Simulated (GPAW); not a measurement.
A run of GPAW 26.7.0:

File run.py:

```python
from ase import Atoms
from ase.calculators.mixing import SumCalculator
from ase.filters import FrechetCellFilter
from ase.io import write
from ase.optimize import BFGS
from dftd4.ase import DFTD4
from gpaw import GPAW, PW, setup_paths

setup_paths.insert(0, '.')

atoms = Atoms(['Ta', 'Ru'],
              cell=[[3.187, 0.0, 0.0],
                    [0.0, 3.187, 0.0],
                    [0.0, 0.0, 3.187]],
              scaled_positions=[[0.5, 0.5, 0.5],
                                [0.0, 0.0, 0.0]],
              pbc=True)

calc = GPAW(mode=PW(600),
            xc='PBEsol',
            kpts={'size': (8, 8, 8), 'gamma': True},
            occupations={'name': 'fermi-dirac', 'width': 0.05},
            nbands=28,
            convergence={'density': 1e-05, 'forces': 0.0001},
            maxiter=150,
            txt='gpaw.txt')
atoms.calc = SumCalculator([calc, DFTD4(method='pbesol')])
opt = BFGS(FrechetCellFilter(atoms), trajectory='relax.traj', logfile='-')
done = opt.run(fmax=0.02, steps=60)
calc.write('gs.gpw')
write('result.traj', atoms)
print('Converged:', done)
print('Cell:', atoms.cell.cellpar().round(4))
print('Volume:', round(atoms.get_volume(), 4))
print(atoms.get_scaled_positions().round(5))
```

Potentials or basis: PAW data sets generated in the run's folder for this functional, pw.

Command:

```sh
$ gpaw-setup -f PBEsol Ru Ta
$ OMP_NUM_THREADS=1 python run.py
```

Hardware: 1 thread of AMD EPYC 9R45 96-Core Processor (Zen 5) (shared host).

How long does it take, and how much memory?

Wall time 36 s on 1 thread of AMD EPYC 9R45 96-Core Processor (Zen 5), with other jobs on the host, peak memory 0.24 GiB. Counts: scf iterations 40, plane waves 1108, bands 28, k points 35, ion steps 4.
